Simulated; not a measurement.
## Ti3Nb: the effect of functional

Crystal: Ti3Nb.

```xyz
4
Lattice="9.0470 0.0000 0.0000 0.0000 1.6060 2.4104 0.0000 -1.6060 2.4104" Properties=species:S:1:pos:R:3 pbc="T T T"
Nb    4.5235    0.0000    1.1312
Ti    6.7993    0.0000    3.8149
Ti    2.2477    0.0000    3.8149
Ti    0.0000    0.0000    0.8806
```

The cell comes from a database or a generator and needn't be the stable form of this composition.

Alike in all runs:

```yaml
Program: an electronic-structure code
Task: band structure
Potentials_or_basis: all-electron LAPW, scalar-relativistic
Cutoff: 215 eV (chosen from the basis error)
Basis_error_allowed: 0.002 eV/atom
k_mesh: 3 × 10 × 10
Occupations: fermi-dirac, width 0.05 eV
Spin: no spin polarisation
```

```csv
functional,pressure (GPa),largest force (eV/Å)
PBEsol,-4.7,0.07
LDA,?,?
r2SCAN,-0.6,0.04
```

**Question.** What does the run with functional LDA give?

**Answer.** Pressure -8.9 GPa; largest force 0.10 eV/Å.

Time and hardware: 3 timed runs behind this (inputs of 4 atoms) took 17 to 19 s of wall time each, on 2 threads of AMD EPYC 9R45 (Zen 5). The hosts were shared, so the times are rough. The program was a development build.
